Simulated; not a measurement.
An input (plane waves, PAW) for SrMn2As2 that has something wrong with it:

```yaml
crystal:
  lattice:
    - [4.042825134322, -2.88676628632e-11, 0.0]
    - [-2.021412567136, 3.501189269395, 0.0]
    - [0.0, 0.0, 7.3453637957]
  atoms:
    - { symbol: As, position: [0.6666666666667, 0.3333333333333, 0.7165821415] }
    - { symbol: As, position: [0.3333333333333, 0.6666666666667, 0.2834178585] }
    - { symbol: Mn, position: [0.6666666666667, 0.3333333333333, 0.3886805352], spin: 3.5, spin_axis: [0.0, 0.0, 1.0] }
    - { symbol: Mn, position: [0.3333333333333, 0.6666666666667, 0.6113194648], spin: 3.5, spin_axis: [0.0, 0.0, 1.0] }
    - { symbol: Sr, position: [0.0, 0.0, 0.0] }
basis:
  ecutwfc: 420
  ecutrho_ratio: 4
kpoints:
  mp_grid: { grid: [0, 8, 4] }
hamiltonian:
  xc: pbe
scf:
  occupations: { method: gaussian, width: 0.05 }
  max_iter: 60
output:
  forces: true
  stress: true
magnetization:
  noncollinear: true
  spin_orbit: true
```

Launched as:
```sh
dft run input.yaml --threads 4 --pin off --max-ram 7168MiB --backend cpu --events-out ev --progress --plain --runs-dir out
```

Task: What is wrong with it?

Result: A k-mesh with a zero. Against the sound input: kpoints.mp_grid.grid: [8, 8, 4] → [0, 8, 4] (the cap on iterations is only a precaution).

What the program printed:

```
Error: invalid value for `kpoints.mp_grid.grid`: each dimension must be in 1..=255
```

The input was refused before any iteration. Cost: 0.08 s on 4 threads of Arm Neoverse V1 (shared host), peak memory 0.11 GiB. The run before the change (PBE with spin–orbit coupling, 420 eV, 8×8×4 mesh) gave:

```tsv
run	P (GPa)	gap on the mesh (eV)	cell moment (μB)	largest force component (eV/Å)
sound	0.0	metal	5.39	0.005
```

The two runs also differ in their start: the sound one had the moments 0.00, 0.00, 2.76, 2.76, 0.00 μB typed, and went on from the state of an earlier run.

The chain of runs began from a structure of the Materials Project database, expanded in volume; all values here are this work's own. Such entries can be computed or ordered models and not known phases.

Of that run: Only parallel moments were tried, so the real magnetic order may be another.
